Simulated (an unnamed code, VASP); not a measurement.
**B27P27H (start site: H_i (bond centre, by P)) in two plane-wave programs**

Wanted: the spread between two codes on one cell, functional and k mesh. The cell is taken from a series of runs on this material, whose earlier steps may have relaxed, scaled, displaced or heated it; both programs get it as it stands.

Calculated with the unnamed code; plane waves, with VASP 6.6.1 beside it; r2SCAN.

## (1) The starting structure

The cell holds 55 atoms: 27 B, 27 P and 1 H. Its edges and angles: a = 9.623 Å, b = 9.623 Å, c = 9.623 Å, α = 60.0°, β = 60.0°, γ = 60.0°. It derives from BP (BP (F-43m)). Nearest the centre at fractional (0.292, 0.625, 0.625): H55 at 0.53 Å, B18 at 1.26 Å, P32 at 1.28 Å, P33 at 2.50 Å, B9 at 2.50 Å, P35 at 2.51 Å, B15 at 2.53 Å, B17 at 2.54 Å.

Coordinates:

```xyz
55
Lattice="0.0000 6.8048 6.8048 6.8048 0.0000 6.8048 6.8048 6.8048 0.0000" Properties=species:S:1:pos:R:3 pbc="T T T"
B     6.8099   13.5972    6.8020
B     2.2728    9.0549    6.7995
B     4.5480   11.3310    6.7983
B     9.0776   13.5948    9.0644
B     4.5380    9.0560    9.0655
B     6.8046   11.3294    9.0603
B    11.3525   13.5933   11.3403
B     6.8043    9.0504   11.3389
B     9.1144   11.3198   11.3294
B     6.8069    9.0603    2.2647
B     9.0628    4.5231    9.0673
B     4.5408    6.8054    2.2693
B     9.0626    9.0581    4.5322
B     4.5213    4.5157    4.5253
B     6.7666    6.7869    4.4848
B    11.3447    9.0636    6.8148
B     6.7654    4.4742    6.7955
B     9.2439    6.9546    6.9643
B     6.8122   11.3302    4.5347
B     2.2737    6.7933    4.5356
B     4.5556    9.0634    4.5401
B     9.0784   11.3309    6.8029
B     4.5393    6.7889    6.7984
B     6.8227    9.0616    6.8016
B     4.5555    4.5303    9.0727
B     6.8225    6.7919    9.0709
B     9.1061    9.1026    9.1122
P     3.3935    3.3800    3.3893
P     5.6433    5.6431    3.3716
P     7.9424    7.9185    3.3892
P     5.6423    3.3611    5.6526
P     7.7751    5.4862    5.4954
P    10.2332    7.9525    5.6509
P     7.9424    3.3800    7.9275
P    10.2344    5.6421    7.9628
P    12.4830    7.9253    7.9349
P     3.4033    5.6563    5.6659
P     5.6795    7.9173    5.6747
P     7.9453   10.1986    5.6680
P     5.6792    5.6648    7.9265
P     7.9544    7.9978    8.0072
P    10.2187   10.2123    7.9415
P     7.9453    5.6586   10.2079
P    10.2189    7.9321   10.2221
P    12.4872   10.1969   10.2064
P     3.4067    7.9223    7.9318
P     5.6736   10.1882    7.9322
P     7.9426   12.4625    7.9323
P     5.6734    7.9224   10.1975
P     7.9282   10.2010   10.2107
P    10.2209   12.4742   10.1957
P     7.9426    7.9227   12.4720
P    10.2209   10.1864   12.4840
P    12.4852   12.4631   12.4725
H     8.1317    6.4941    6.5207
```

## (2) the unnamed code: single point, r2SCAN

The unnamed code runs on its default PAW (the set named soft_2) files.

With cell and atoms fixed, the geometry can't cause a difference; cores, projectors, grids and the points listed under the comparison can.

Contents of input.yaml:

```yaml
crystal:
  checkpoint: "../qp1.relax.run"
  host: checkpoint
basis:
  ecutwfc: 500
  xc_grid: 2
hamiltonian:
  xc: r2scan
kpoints:
  mp_grid: { grid: [2, 2, 2], shift: [0.5, 0.5, 0.5] }
scf:
  occupations: { method: fixed }
  max_iter: 60
output:
  forces: true
  eigenvalues: true
  charged_corrections: { defect_position: [0.291667, 0.625, 0.625] }
checkpoint:
  read: "../qp1.relax.run"
  write: "../qp1.point_neutral.run"
  compress: false
  write_wavefunctions: false
  write_every: 100000
magnetization:
  spin_polarized: true
  initial_magnetization: 1
  spin_locking: { lock_magnetization: hard }
```

Command:

```console
$ dft run input.yaml --threads 4 --pin off --max-ram 7536MiB --backend cpu --events-out ev --progress --plain --runs-dir out
```

Numbers of over 12 decimals in the logs are rounded to 6 here.

Output:

```text
Warning: This run holds its total moment fixed (magnetization.spin_locking.lock_magnetization: hard) and mixes its density by anderson or broyden (scf.mixing.algorithm, typed or taken by auto). Slabs with a fixed moment have converged under broyden above another state at the same moment, at the default mixing steps and at smaller ones, and under scf.lower_state_search: standard, light or off a state that such a mixer [...]
checkpoint.read: the saved state was converged at a total charge of 1 e, and this run's is 0 e: a saved density that it takes is scaled to its electron count
crystal.checkpoint: the structure is that of <dir>, a `relax` run, at its step 16: its result, under r2scan at a charge of 1 e; 55 atoms read, 0 with a starting moment; this deck's charge is 0 e; crystal.structure_sha256 for this input is
Engine: dft, aarch64-unknown-linux-gnu
Pseudopotentials: kind: paw
Pseudopotential: B, paw, valence charge 3, recommended cutoff 500 eV (meta_gga), B.paw
Pseudopotential: P, paw, valence charge 5, recommended cutoff 500 eV (meta_gga), P.paw
Pseudopotential: H, paw, valence charge 1, recommended cutoff 500 eV (meta_gga), H.paw
Functional definition: r2SCAN
  parameter k0 = 0.174
  parameter k1 = 0.065
  parameter a1 = 4.9479
  exchange = r2scan_x(k0 = k0, k1 = k1, a1 = a1)
  correlation = r2scan_c
Crystal: 55 atoms, lattice volume = 630.197 Å³
Basis set: ecut = 500 eV, 16049 PW (Γ), exchange–correlation on 144×144×144 points (8 copies of the dense FFT grid, shifted against one another)
Bands: 164, of which v1, the nominal top of the filled ones, is band 109 counted from 1 (108 counted from 0)
Symmetry: 1 space group operations
Space group: P1 (ITA 1), of the structure as read, at distance tolerance 8.6e-5 Å
Magnetic group: BNS 1.1 (UNI 1), of the structure as read, at distance tolerance 8.6e-5 Å
k-points: 4 of 8 (time reversal used)
Non-local potential: B, projectors of the file, l = 0: 2, l = 1: 2, l = 2: 1
Non-local potential: P, projectors of the file, l = 0: 2, l = 1: 2, l = 2: 2
Non-local potential: H, projectors of the file, l = 0: 2, l = 1: 1
PAW form: soft (Blöchl's): semilocal exchange-correlation on the pseudo side does not see the compensation charge
PAW frozen core: B, regenerated for the run's functional (the file was generated under x = pbe(κ = 0.804, μ = 0.219515), c = pbe(β = 0.066725))
PAW frozen core: P, regenerated for the run's functional (the file was generated under x = pbe(κ = 0.804, μ = 0.219515), c = pbe(β = 0.066725))
PAW one-centre angular grid: B, 302 points (default); XC on 160 Gauss nodes
PAW one-centre angular grid: P, 302 points (default); XC on 160 Gauss nodes
PAW one-centre angular grid: H, 302 points (default); XC on 160 Gauss nodes
Initial density: read from a saved state, or passed on in memory by an earlier SCF of this step, an earlier step, the calling program or the single point that the run made first
Starting moments: Σ|m| = 1 μB on 55 of 55 sites; this step starts from the density that it was given
Initial wavefunctions: those read from a saved state, or passed on in memory by an earlier step or the calling program
Functional: x = r2scan, c = r2scan; τ floored in thin density (d = 2e-4 eV/Å³)
iter 1 solved again at ethr=2.56e-4 eV; its pass at ethr=3.10e-3 eV (dr2=5.56e-1 eV) is discarded
SCF iter   1: F=—  HF=-24763.376690 eV  |F-HF|=—  |Δ(HF+E_count)|=         —  Δρ=4.92e-3 (↑4.92e-3 ↓1.13e-3)  dr2=5.56e-1  dr2_τ=2.88e-3  dr2_m=3.78e-2  M=1.000 μB ∫|m|=1.000 μB  β_m=0.30  ethr=2.56e-4  ⟨swp⟩=1.0  Hψ=3672  notcnv=0  defer=8
preconditioner: auto → Resta (q_TF=auto, 2.284 Å⁻¹)  ε∞=4.6  [insulator: Δε(μ)=0.398 eV  Ē_g=11.442 eV  n_scr=136 (ndim 8)  ℏωp=21.8 eV  f_vac=0.000  ε∞_Penn≈4.6]
spin=Collinear: Resta preconditioning applied to the charge; magnetization (m = ρ↑ − ρ↓) channel mixes plain (no charge-response kernel on spin).
SCF iter   2: F=—  HF=-24763.347513 eV  |F-HF|=—  |Δ(HF+E_count)|=   2.92e-2  Δρ=3.37e-3 (↑3.37e-3 ↓8.88e-4)  dr2=1.98e-1  dr2_τ=2.04e-4  dr2_m=1.95e-2  M=1.000 μB ∫|m|=1.002 μB  β_m=0.68  ethr=2.56e-4  ⟨swp⟩=2.5  Hψ=1200  notcnv=0  defer=42  κ⁻¹=1.0e0(r=1)
SCF iter   3: F=—  HF=-24763.375701 eV  |F-HF|=—  |Δ(HF+E_count)|=   2.82e-2  Δρ=1.21e-3 (↑1.21e-3 ↓5.97e-4)  dr2=1.76e-2  dr2_τ=5.85e-5  dr2_m=2.02e-3  M=1.000 μB ∫|m|=1.041 μB  β_m=1.20  ethr=9.10e-5  ⟨swp⟩=3.9  Hψ=1838  notcnv=0  defer=64  κ⁻¹=1.8e-2(r=2)
[...]
atom   8  P      0.21238861     0.20903752     0.17595470
  atom   9  B      0.00885961     0.00586954     0.00556474
  atom  10  P     -1.04718010    -1.16642001    -1.16928749
  atom  11  B      0.00537138    -0.00386416     0.04455470
  atom  12  P     -0.11441659    -0.11468776     0.25729433
  atom  13  B     -0.02894010     0.06755652    -0.05236053
  atom  14  P     -0.15909065     0.11513541     0.02030893
  atom  15  B      0.00622359     0.04452900    -0.00409337
  atom  16  P     -0.11042916     0.26047613    -0.11094043
  atom  17  B     -0.18075189    -0.01673392    -0.01529903
  atom  18  P     -0.10598214     0.00722915     0.00720065
  atom  19  B      0.13020027    -0.03398862    -0.03364812
  atom  20  P     -0.00471062    -0.03894814    -0.03999227
  atom  21  B      0.06063669    -0.04759637    -0.02418953
  atom  22  P      0.10600697     0.06118967    -0.17049711
  atom  23  B     -0.04938081    -0.16426365    -0.04669403
  atom  24  P     -0.00748406    -0.06469260     0.01153706
  atom  25  B      0.06087921    -0.02284147    -0.04776618
  atom  26  P      0.10736620    -0.16998000     0.06149687
  atom  27  B      0.04427380     0.00270813     0.00279503
  atom  28  P      0.46604946    -0.01536483    -0.01643685
  atom  29  B      0.04863679    -0.13141060     0.05797949
  atom  30  P     -0.01067298    -0.12331397     0.03710038
  atom  31  B     -0.05024162    -0.04682913    -0.16272560
[...]
atom  48  P      0.01887736    -0.16965036     0.12079885
  atom  49  B     -0.03889326     0.13438887    -0.04955329
  atom  50  P     -0.04425145     0.00071668    -0.04562771
  atom  51  B     -0.03746316     0.06650738    -0.03983369
  atom  52  P      0.02144303     0.11978173    -0.17125195
  atom  53  B     -0.27644277    -0.02714296    -0.02655640
  atom  54  P     -0.06079699     0.00159909     0.00277343
  atom  55  H      0.85207401     0.39085629     0.37993663
  max |Σ_I F_I| component: 4.18e-3 eV/Å
--- Band table (eV; the first three rows and the last of 8) ---
  k-point 0 ↑: bands = [... 105 lower, 8.1970, 8.9747, 8.9751, 10.4171, 11.0474, 11.0730, 11.1115, 11.3960, ... 51 higher]
  k-point 1 ↑: bands = [... 105 lower, 7.9996, 8.4754, 8.6427, 10.6466, 11.0590, 11.8270, 11.9344, 11.9969, ... 51 higher]
  k-point 2 ↑: bands = [... 105 lower, 7.9994, 8.4760, 8.6426, 10.6472, 11.0581, 11.8291, 11.9348, 11.9965, ... 51 higher]
  k-point 3 ↓: bands = [... 105 lower, 8.0201, 8.4830, 8.6552, 10.8994, 11.3931, 11.8716, 11.9763, 12.0296, ... 51 higher]
```

It took 2 min on 4 threads of Arm Neoverse V1, shared host; peak memory 3.1 GiB.

## (3) VASP: single point, r2SCAN

The same cell, functional and mesh now go to VASP, with its own data sets.

Lines of VASP's logs that name or quote its potential files are left out.

Contents of INCAR:

```
SYSTEM = B27P27H
PREC = Accurate
ENCUT = 460
EDIFF = 1E-06
NELM = 200
ISMEAR = 0
SIGMA = 0.01
LREAL = Auto
ALGO = Normal
METAGGA = R2SCAN
LASPH = .TRUE.
NBANDS = 152
ISPIN = 2
MAGMOM = 0 0 0 0 0 0 0 0 -0 0 0 0.01 0 0 -0 0.01 -0 0.04 0 0 0 0 0 0 0 0 0.02 0 0.01 0 0.01 0.04 0 0 0 0 0 0 0 0 0.01 0 0 0 0 0 0 0 0 0.01 0 0 0 0 0.01
LORBIT = 11
LWAVE = .FALSE.
LCHARG = .FALSE.
ISIF = 2
ISYM = 0
NUPDOWN = 1
GGA_COMPAT = .FALSE.
LMIXTAU = .TRUE.
KPAR = 4
```

Contents of POSCAR:

```
B27P27H
1.0
    0.0000000000      6.8048027042      6.8048027042
    6.8048027042      0.0000000000      6.8048027042
    6.8048027042      6.8048027042      0.0000000000
B P H
27 27 1
Direct
    0.9985049068      0.0010761244      0.9996761528
    0.9979368489      0.0012830829      0.3327197156
    0.9979185739      0.0011223687      0.6672292046
    0.9979442999      0.3341170692      0.9998865428
    0.9980822286      0.3341395015      0.3327478024
    0.9981982456      0.3332514360      0.6667130159
    0.9978977387      0.6686092887      0.9997045285
    0.9981947289      0.6681090281      0.3318133683
    0.9944985522      0.6704161311      0.6689957949
    0.3319792674      0.0008230689      0.9994784705
    0.3326804054      0.9998069152      0.3320122715
    0.3331383932      0.0003437689      0.6669462302
    0.3326825625      0.3333444862      0.9984491066
    0.3320999564      0.3329166660      0.3315101969
    0.3310202326      0.3280443902      0.6663468934
    0.3331249605      0.6683440998      0.9988117980
    0.3309628224      0.6676717492      0.3265393627
    0.3435111099      0.6799305111      0.6785064083
    0.6651663295      0.0012351664      0.9998588391
    0.6653601422      0.0011706306      0.3329540097
    0.6648143706      0.0023721880      0.6671007295
    0.6653662885      0.3343501929      0.9997608688
    0.6648231202      0.3342314386      0.3328415740
    0.6642744943      0.3352541306      0.6673774932
    0.6647867240      0.6684979203      0.0009592670
    0.6642602786      0.6687555510      0.3338499484
    0.6692848375      0.6697992115      0.6683816798
    0.2480511022      0.2500274519      0.2486594309
    0.2477275642      0.2477493543      0.5815602501
    0.2472741588      0.2507795655      0.9163924099
    0.2477200606      0.5829518969      0.2462149231
    0.2356093259      0.5719731428      0.5706119624
    0.2476279946      0.5827983428      0.9210291039
    0.2472575201      0.9177323847      0.2494469322
    0.2476511051      0.9225164036      0.5814799425
    0.2481478469      0.9179221344      0.9165107425
    0.5818555779      0.2507704794      0.2493634458
    0.5813943007      0.2525296549      0.5820955212
    0.5820322400      0.2509030991      0.9166978929
    0.5813638379      0.5834766650      0.2511087479
    0.5915467783      0.5851581204      0.5837748398
    0.5830467498      0.5839949668      0.9176954154
    0.5820329938      0.9180765080      0.2495299310
    0.5830611719      0.9191236285      0.5825956713
    0.5816572693      0.9182250282      0.9168330842
    0.9146007502      0.2510110616      0.2496180560
    0.9145568622      0.2511156595      0.5826476892
    0.9149569420      0.2507308761      0.9164752554
    0.9145424013      0.5840388773      0.2497005641
    0.9172603432      0.5832588854      0.5818283831
    0.9147243882      0.5835863062      0.9184203473
    0.9149473138      0.9178709980      0.2493316829
    0.9147631805      0.9198306317      0.5821800099
    0.9148335875      0.9180703139      0.9166881855
    0.3587982846      0.5994497813      0.5955434399
```

Contents of KPOINTS:

```
Points of the shifted mesh
8
Reciprocal
 0.2500000000  0.2500000000  0.2500000000 1
 0.2500000000  0.2500000000  0.7500000000 1
 0.2500000000  0.7500000000  0.2500000000 1
 0.2500000000  0.7500000000  0.7500000000 1
 0.7500000000  0.2500000000  0.2500000000 1
 0.7500000000  0.2500000000  0.7500000000 1
 0.7500000000  0.7500000000  0.2500000000 1
 0.7500000000  0.7500000000  0.7500000000 1
```

Potentials, in the order of the species: B, P and H (PBE family, release 64).

Command:

```console
$ mpirun -np 8 vasp_std
```

Output:

```text
[banner, memory and clock lines left out]
running    8 mpi-ranks, on    1 nodes
[...]
|                                                                             |
|           W    W    AA    RRRRR   N    N  II  N    N   GGGG   !!!           |
|           W    W   A  A   R    R  NN   N  II  NN   N  G    G  !!!           |
|           W    W  A    A  R    R  N N  N  II  N N  N  G       !!!           |
|           W WW W  AAAAAA  RRRRR   N  N N  II  N  N N  G  GGG   !            |
|           WW  WW  A    A  R   R   N   NN  II  N   NN  G    G                |
|           W    W  A    A  R    R  N    N  II  N    N   GGGG   !!!           |
|                                                                             |
|     For optimal performance we recommend to set                             |
|       NCORE = 2 up to number-of-cores-per-socket                            |
|     NCORE specifies how many cores store one orbital (NPAR=cpu/NCORE).      |
|     This setting can greatly improve the performance of VASP for DFT.       |
[...]
|                                                                             |
|     You enforced a specific xc type in the INCAR file but a different       |
|     [... a line on the potential file left out ...]
|     I HOPE YOU KNOW WHAT YOU ARE DOING!                                     |
|                                                                             |

 LDA part: xc-table for (None), standard interpolation
 POSCAR, INCAR and KPOINTS ok, starting setup
[...]
entering main loop
       N       E                     dE             d eps       ncg     rms          rms(c)
DAV:   1     0.505698852429E+03    0.50570E+03   -0.91463E+04  4864   0.119E+03
DAV:   2    -0.456563580231E+03   -0.96226E+03   -0.90774E+03  5912   0.217E+02
DAV:   3    -0.517302887054E+03   -0.60739E+02   -0.59792E+02  6024   0.512E+01
DAV:   4    -0.518581250110E+03   -0.12784E+01   -0.12680E+01  6128   0.780E+00
[...]
DAV:  16    -0.467735081980E+03   -0.22515E-03   -0.13126E-04  5520   0.299E-02    0.105E-02
DAV:  17    -0.467735096511E+03   -0.14531E-04   -0.12110E-05  5968   0.929E-03    0.783E-03
DAV:  18    -0.467735096643E+03   -0.13139E-06   -0.72975E-07  3192   0.217E-03
   1 F= -.46773510E+03 E0= -.46773510E+03  d E =-.548360E-16  mag=     1.0000
```

From OUTCAR (step 3):

```text
  FREE ENERGIE OF THE ION-ELECTRON SYSTEM (eV)
  ---------------------------------------------------
  free  energy   TOTEN  =      -467.7350966426 eV

  energy  without entropy=     -467.7350966426  energy(sigma->0) =     -467.73509664

 magnetization (x)
# of ion       s       p       d       tot
------------------------------------------
    1        0.001   0.001   0.000   0.002
    2        0.003   0.000   0.000   0.004
    3        0.001   0.001   0.000   0.003
    4        0.003   0.000   0.000   0.004
    5        0.002   0.001   0.000   0.002
    6        0.002   0.001   0.000   0.003
    7        0.001   0.001   0.000   0.003
    8        0.002   0.001   0.000   0.003
    9        0.001  -0.005   0.000  -0.005
   10        0.001   0.000   0.000   0.002
   11        0.001   0.001   0.000   0.002
   12        0.005   0.007   0.000   0.012
   13        0.001   0.001   0.000   0.002
[...]
--------------------------------------------------
tot          0.119   0.294   0.000   0.413

[... 1 further part left out ...]
```

The run ends at a pressure of 1.02 GPa, with forces up to 2.0 eV/Å.

## (4) Comparison

Known differences besides the potentials themselves: VASP starts from the moments at which the unnamed code ended; VASP keeps PBE cores, the unnamed code makes them for the functional; fixed occupations in the unnamed code, narrow Gaussian smearing in VASP; the cutoff is 500 eV in the unnamed code and 460 eV in VASP (PREC = Accurate, projectors in real space); site moments are counted in spheres of each program's own size. Total energies have different zeros and are not compared.

Compared:

```tsv
quantity	unnamed code	VASP	difference
total moment, fixed by the input (μB)	1.00	1.00	0.00
moment on P32 (μB)	0.04	0.15	-0.11
moment on B18 (μB)	0.04	0.12	-0.08
```

Forces on 7 of the 55 atoms, those with the largest forces and the largest differences (eV/Å; atoms numbered as in POSCAR):

```tsv
atom	unnamed code x, y, z	VASP x, y, z
B18	-0.284, 0.405, 0.421	-0.250, 0.438, 0.455
P29	0.212, 0.180, 0.210	0.215, 0.190, 0.206
P31	0.212, 0.209, 0.176	0.214, 0.206, 0.186
P32	-1.047, -1.166, -1.169	-1.076, -1.170, -1.175
P41	0.466, -0.015, -0.016	0.482, -0.023, -0.027
P50	0.330, 0.230, 0.230	0.347, 0.233, 0.229
H55	0.852, 0.391, 0.380	0.842, 0.362, 0.351
```

The forces differ by 7.3 meV/Å r.m.s., which is 3.6 % of the r.m.s. force of 0.206 eV/Å (both taken over all components). The two runs ended with unlike total or site moments, perhaps in different magnetic states; the other differences may follow from that, so they don't measure the programs' precision.

## (5) Outcome

```yaml
difference_in_moment_on_p32_single_point_r2scan: -0.11 μB
```

What this shows: The difference in moment on P32 is -0.11 μB (single point, r2SCAN). The runs of the single point, r2SCAN pair ended with unlike moments, so it says little about numerical agreement. What causes the difference of the single point, r2SCAN pair stays open here. How closely two codes agree says nothing of how well the functional describes the real material.

[Lines on the potential files, build, host, timing and source positions are cut from VASP's logs without a mark.]

[Logs are printed without paths, hosts, clocks, repeated set-up lines and the standing remarks that a program may print on its own settings, such as how far it seeks lower states.]

[Hosts, paths, dates, database ids (printed as entryN), source tags and the programs' standing remarks are cut or masked in the printed files.]

[VASP runs that did not converge can be left out without a line of their own.]
